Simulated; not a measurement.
## Property card for BiF5

Method: DFT r2SCAN, scalar-relativistic, plane waves, PAW.

Settings: cutoff 500 eV, Γ-centred mesh 6×6×6 on the computed 6-atom cell, Gaussian smearing of 0.02 eV; no spin polarisation.

The structure is relaxed at this level of theory with its symmetry kept. Whether it is the stable form of this composition wasn't checked.

```cif
data_structure
_symmetry_space_group_name_H-M 'P 1'
_symmetry_Int_Tables_number 1
_cell_length_a 5.0558
_cell_length_b 5.0558
_cell_length_c 5.0558
_cell_angle_alpha 100.299
_cell_angle_beta 100.299
_cell_angle_gamma 129.973
_cell_volume 89.75
loop_
_atom_site_label
_atom_site_type_symbol
_atom_site_fract_x
_atom_site_fract_y
_atom_site_fract_z
_atom_site_occupancy
Bi1 Bi 0.00000 0.00000 0.00000 1
F1 F 0.90195 0.28714 0.18909 1
F2 F 0.71286 0.90195 0.61480 1
F3 F 0.09805 0.71286 0.81091 1
F4 F 0.28714 0.09805 0.38520 1
F5 F 0.50000 0.50000 0.00000 1
```

```
Space group                                                                                                                                 : I4/m (No. 87)
Volume per atom                                                                                                                             : 14.96 Å³
Formation energy from the elements' standard states (uncorrected)                                                                           : -1.941 eV/atom
Generalised Kohn–Sham band gap                                                                                                              : 2.83 eV, indirect from (0.146, -0.146, 0.490) to Γ
Löwdin character of the top 1 eV of the valence band                                                                                        : F 2p 99 %
Löwdin character of the lowest 1 eV of the conduction band                                                                                  : F 2p 58 %, Bi 6s 36 %
Electron masses at the edge by Cartesian direction of the standard setting (m_e; degenerate bands sorted by energy; no spin-orbit coupling) : x: 1.1; y: 1.1; z: 0.83
Hole masses at the edge by Cartesian direction of the standard setting (m_e; degenerate bands sorted by energy; no spin-orbit coupling)     : x: 9.4; y: 5.9; z: 14
Bader charges (e)                                                                                                                           : Bi (1 in the cell) 3.01, F (4 in the cell) -0.58, F (1 in the cell) -0.70
```

Spin-orbit coupling is left out, which matters for the bands of heavy elements. Each cell of BiF5 holds chains, and where no dispersion correction was added their binding is poorly described.

Run times: 10 of the runs behind this (inputs of 2 to 6 atoms) took 16 to 95 s of wall time each (median 51 s), on one thread (processor not recorded). Among them: r2SCAN fixed-volume relaxation (4 runs), 50 to 60 s each; r2SCAN cell relaxation, 63 s; r2SCAN single point, 95 s. The times give a sense of scale, and aren't a controlled comparison. The program was a development build.
